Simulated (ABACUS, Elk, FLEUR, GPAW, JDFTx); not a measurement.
**Fitting the PBEsol energy curve of Rh**

Space group Fm-3m (No. 225). a = 3.796 Å, b = 3.796 Å, c = 3.796 Å, α = 90.00°, β = 90.00°, γ = 90.00°
```
atom  site  symmetry       x       y       z
  Rh    4a      m-3m  0.0000  0.0000  0.0000
```

The cell was scaled at fixed shape and fractions and run with ABACUS, PseudoDojo NC SR 0.4.1 PBEsol standard, plane waves, cutoff 1211 eV; PBEsol, k mesh 12 × 12 × 12 on the cell of 1 atom, fermi-dirac occupations of 0.05 eV, no spin polarisation, no spin-orbit coupling. Energies are those that the program minimises, any entropy of the smearing included. For a metal such a mesh isn't converged to the digits shown.

| V (Å³/atom) | energy over the lowest row (meV/atom) |
| --- | --- |
| 12.8512 | 32.72 |
| 13.1246 | 10.24 |
| 13.3981 | 0.00 |
| 13.6715 | 0.58 |
| 13.9449 | ? |
| 14.2183 | 29.31 |
| 14.4918 | 55.33 |

Task: Fit the third-order Birch-Murnaghan form, give V0, B0 and B′, and predict the energy left open.

Result: With y = (V0/V)^(2/3), E = E0 + (9 V0 B0/16) [(y - 1)³ B′ + (y - 1)² (6 - 4y)]. Least squares through the rows shown give V0 = 13.5176 Å³/atom, E0 = -1.00 meV, B0 = 296.5 GPa (1 eV/Å³ = 160.218 GPa) and B′ = 5.15, with a largest miss of 0.01 meV. At V = 13.9449 the form with these constants gives 10.73 meV; the run gave 10.73 meV an atom. Other set-ups at this level, from all their volumes (Å³/atom, GPa): Elk, all-electron APW+lo, large basis: V0 13.494, B0 296.6; FLEUR, all-electron, FLAPW: V0 13.495, B0 296.3; GPAW, PAW data sets generated for this functional: V0 13.604, B0 290.5; JDFTx, PseudoDojo-SR-PBEsol-0.4.1-standard: V0 13.521, B0 296.2. Measured volume: 13.75 Å³/atom at 298.15 K (a printed reference work), so the fit lies -1.7 % from it. The runs are for a static lattice.

Wall time: PBEsol equation of state in GPAW, 51 s on one thread of Arm Neoverse V2. The hosts were shared with other jobs.
